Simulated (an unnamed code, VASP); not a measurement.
TlBr: VASP beside the unnamed code

```
Tl Br
1.0
     0.00000    3.38876    3.38876
     3.38876    0.00000    3.38876
     3.38876    3.38876    0.00000
Tl Br
1 1
Direct
  0.00000 0.00000 0.00000
  0.50000 0.50000 0.50000
```

The cell comes from a database or a generator and needn't be the stable form of this composition.

Alike in both runs: functional PBE; dispersion D3(BJ); k mesh 8 × 8 × 8; occupations gaussian, width 0.02 eV; no spin polarisation.

The unnamed code relaxed the structure, and its values are those at the end. VASP's run is a single point on that final structure, the one shown.

```csv
,VASP,unnamed code
version,VASP 6.6.1,unnamed code
potentials or method,"VASP PAW PBE potentials, release 64 (Tl_d, Br)","scalar-relativistic, plane waves, PAW"
plane-wave cutoff (eV),520,420
valence electrons in the cell,20,20
```

|  | VASP | unnamed code | unnamed code less VASP |
| --- | --- | --- | --- |
| gap on the k mesh at the Fermi level (eV) | 2.31 | 2.31 | -0.006 |
| least direct gap on the mesh (eV) | 2.31 | 2.31 | -0.006 |
| pressure (GPa) | 0.0 | 0.0 | +0.02 |

The unnamed code warned: «dispersion_switch_in_reach».

Caveats: spin-orbit coupling is left out, which as a rule narrows the gap of such compounds by several tenths of an eV. PBE gaps usually lie below the measured ones, often by a third to a half. A k mesh can miss the band edges.

Time and hardware:

|  | VASP | unnamed code |
| --- | --- | --- |
| wall time | not given | 28 s |
| run on | 1 core | 1 thread |
| processor | AMD EPYC 9R14 (Zen 4) | Intel Xeon Platinum 8488C (Sapphire Rapids) |
| launch command | `mpirun -np 1 vasp_std > vasp.out` | `dft run input.yaml --threads 1 --pin off --max-ram 2560MiB --backend cpu --events-out ev --progress --plain --runs-dir out` |

Each time is that of a single run on a shared host, so it is rough. The unnamed code's time covers its whole relaxation, of 5 steps. The unnamed code was a development build.
